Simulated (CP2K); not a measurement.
MgBr2:

```
CELL_PARAMETERS angstrom
3.81000 0.00000 0.00000
-1.90500 3.29956 0.00000
0.00000 0.00000 6.26000
ATOMIC_POSITIONS crystal
Br 0.66667 0.33333 0.75000
Br 0.33333 0.66667 0.25000
Mg 0.00000 0.00000 0.00000
```

Base run:

| Property | Result |
| --- | --- |
| Program | CP2K 2026.2 |
| Functional | PBE |
| Potentials or basis | POTENTIAL_UZH Br GTH-PBE-q7, Mg GTH-PBE-q10; TZVP-MOLOPT-PBE-GTH basis |
| Density cutoff | 19048 eV |
| k mesh | 8 × 8 × 5 |
| Occupations | fermi-dirac, width 0.0259 eV |
| Spin | no spin polarisation |

Its results: band gap on the k mesh 4.12 eV, direct.

**Question.** The run is repeated on the same cell with these changes: functional from PBE to TB-mBJ; occupations from fermi-dirac, width 0.0259 eV to fermi-dirac, width 0.1 eV. What comes out?

**Answer.** Band gap on the k mesh 4.63 eV, direct.

Caveats: the basis of atomic orbitals isn't converged, which shifts pressures, moduli and gaps; this is a model potential without an energy functional, so only levels have meaning (some runs).

Wall times with 3 atoms in the input: PBE band structure, 49 s; TB-mBJ band structure, 2.2 min. They ran on one thread of Arm Neoverse N1. Launch command: `OMP_NUM_THREADS=1 cp2k.psmp -i mgbr2_bands.inp -o mgbr2_bands.out`. The times give a sense of scale, and aren't a controlled comparison. The hosts were shared, so the times are rough.
